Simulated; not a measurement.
The system is NiO2.

```
Ni O
1.0
     1.40213    0.80952    6.97429
    -1.40213    0.80952    6.97429
     0.00000   -1.61904    6.97429
Ni O
1 2
Direct
  0.00000 0.00000 0.00000
  0.37879 0.37879 0.37879
  0.62121 0.62121 0.62121
```

The cell comes from a database or a generator and needn't be the stable form of this composition.

Program: an electronic-structure code. Alike in all runs: task band structure; potentials or basis built-in PAW; spin collinear, ferromagnetic start; cell as given; k mesh 11 × 11 × 11; cutoff (eV) 420; smearing fermi-dirac 0.05 eV.

Problem. Order these runs on this cell by their pressure, lowest first.
A. level PBEsol
B. level LDA
C. level revPBE

Solution. B (-7.9 GPa), A (-3.8 GPa), C (3.1 GPa).

Caveats: the PAW data sets come from PBE, with cores solved anew for the run's functional, which leaves a small shift of forces and pressure; the starting moments weren't kept.

Timing: 3 timed runs behind this (inputs of 3 atoms) took 36 to 43 s of wall time each, on 2 threads of Intel Xeon at 2.5 GHz (Skylake/Cascade Lake). The hosts were shared, and the program was a development build.
